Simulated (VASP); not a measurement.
Set up this calculation in VASP 6.6.1, as the native input.

* Task: relaxation of cell and atoms
* Functional: AM05
* Potentials or basis: VASP PAW PBE potentials, release 64 (Ga_d, P)
* Cutoff: 600 eV
* k mesh: 8 × 8 × 4
* Occupations: fermi-dirac, width 0.05 eV
* Spin: no spin polarisation
* Further INCAR settings: ALGO = Normal; EDIFF = 1e-07; IBRION = 2; EDIFFG = -0.02; NSW = 40; ISIF = 3

The structure of GaP lies in POSCAR:

```
GaP
1.0
    3.8417188846      0.0000000000      0.0000000000
   -1.9208594423      3.3270261483      0.0000000000
    0.0000000000      0.0000000000      6.3329327300
Ga P
2 2
Direct
    0.3333333333      0.6666666667      0.0000544900
    0.6666666667      0.3333333333      0.5000544900
    0.3333333333      0.6666666667      0.3739455100
    0.6666666667      0.3333333333      0.8739455100
```

Measurements of this composition are mostly on another form, of space group No. 216.

One way to write it, as run:

INCAR

```
SYSTEM = GaP
ALGO = Normal
EDIFF = 1E-7
EDIFFG = -0.02
ENCUT = 600
GGA = AM
IBRION = 2
ISIF = 3
ISMEAR = -1
LASPH = .TRUE.
LCHARG = .FALSE.
LREAL = .FALSE.
LWAVE = .FALSE.
NELM = 80
NSW = 40
PREC = Accurate
SIGMA = 0.05
```

KPOINTS

```
k-points
0
G
  8 8 4
  0 0 0
```

Potentials or basis: VASP PAW PBE potentials, release 64 (Ga_d, P).

Launch:

```bash
$ cat potpaw_PBE.64/Ga_d/POTCAR potpaw_PBE.64/P/POTCAR > POTCAR
$ mpirun -np 1 vasp_std > vasp.out
```

It gave:

The relaxed volume is 20.14 Å³/atom and the relaxed cell is a = 3.836 Å, b = 3.836 Å, c = 6.321 Å, α = 90.00°, β = 90.00°, γ = 120.00°. The space group after relaxing (to 0.05 Å) is P6_3mc (No. 186) and the energy gained by relaxing is 0.1 meV/atom. The ionic steps are 3, the pressure after relaxing is 0.0 GPa and the largest force after relaxing is 0.005 eV/Å. The band gap on the k mesh is 1.34 eV, direct.

Caveat: the PAW data sets were made with another functional, which shifts forces and pressure a little.

It took 2.4 min on 1 thread of Intel(R) Xeon(R) Platinum 8488C (Sapphire Rapids), with other jobs on the host, peak memory 0.26 GiB.
